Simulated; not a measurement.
Ge2Mo: the effect of functional

Crystal: Ge2Mo.

```
CELL_PARAMETERS angstrom
-1.62621 1.62621 4.00963
1.62621 -1.62621 4.00963
1.62621 1.62621 -4.00963
ATOMIC_POSITIONS crystal
Mo 0.00000 0.00000 0.00000
Ge 0.33833 0.33833 0.00000
Ge 0.66167 0.66167 0.00000
```

The cell comes from a database or a generator and needn't be the stable form of this composition.

The cell isn't the ideal one: volume scaled by 0.94.

Alike in all runs:

| Item | Value |
| --- | --- |
| Program | unnamed code |
| Task | single point |
| Potentials or basis | built-in PAW |
| k mesh | 11 × 11 × 11 |
| Occupations | fermi-dirac, width 0.05 eV |
| Spin | no spin polarisation |

```csv
functional,cutoff,pressure (GPa),largest force (eV/Å)
LDA,420 eV (not typed: the program's choice for these potentials),5.9,0.18
PBEsol,420 eV (not typed: the program's choice for these potentials),10.0,0.26
r2SCAN,500 eV (not typed: the program's choice for these potentials),?,?
```

Q: What does the run with functional r2SCAN give?

A: Pressure 12.9 GPa; largest force 0.21 eV/Å.

Caveats: the PAW data sets come from PBE, with cores solved anew for the run's functional, which leaves a small shift of forces and pressure.

Wall times with 3 atoms in the input: LDA single point, 6.5 s; PBEsol single point, 7.3 s; r2SCAN single point, 20 s. They ran on one thread of Intel Xeon at 2.3 GHz. This isn't a like-for-like benchmark. The hosts were shared with other jobs. The program was a development build.
